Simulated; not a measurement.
A plane-wave DFT run (scalar-relativistic PAW potentials unless the input names others): input and command.

```yaml
crystal:
  lattice:
    - [0.0, 3.1069206316, 3.1069206316]
    - [3.339939679, 0.0, 3.1069206316]
    - [3.339939679, 3.1069206316, 0.0]
  atoms:
    - { symbol: Ga, position: [0.0, 0.0, 0.0] }
    - { symbol: Sb, position: [0.75, 0.75, 0.75] }
basis:
  ecutwfc: 420
kpoints:
  mp_grid: { grid: [16, 16, 16] }
hamiltonian:
  xc: pbe
  hubbard: { sites: [{ species: Ga, l: f, u_eff: 4.0 }] }
scf:
  occupations: { method: gaussian, width: 0.15 }
  max_iter: 50
output:
  forces: true
  eigenvalues: true
  stress: true
```

```bash
dft run input.yaml --threads 1 --pin off --max-ram 2560MiB --backend cpu --events-out ev --progress --plain --runs-dir out
```

Question: What is wrong with this input?

Answer: The program refuses it, because of a U on a shell that isn't there (hamiltonian.hubbard: not typed → {"sites": [{"species": "Ga", "l": "f", "u_eff": 4.0}]}). Without that key it is accepted.

Abridged log:
```
Error: inconsistent input (hamiltonian.hubbard.sites[].l, hamiltonian.hubbard.sites[].shell): the file of Ga doesn't list 4f, and it can't be added: PBE doesn't bind the shell 4f of the free atom, whose level lies at +1.02 eV. Type an atom or ion with it (hamiltonian.pseudopotentials.projection_atoms), take another file or name another shell
```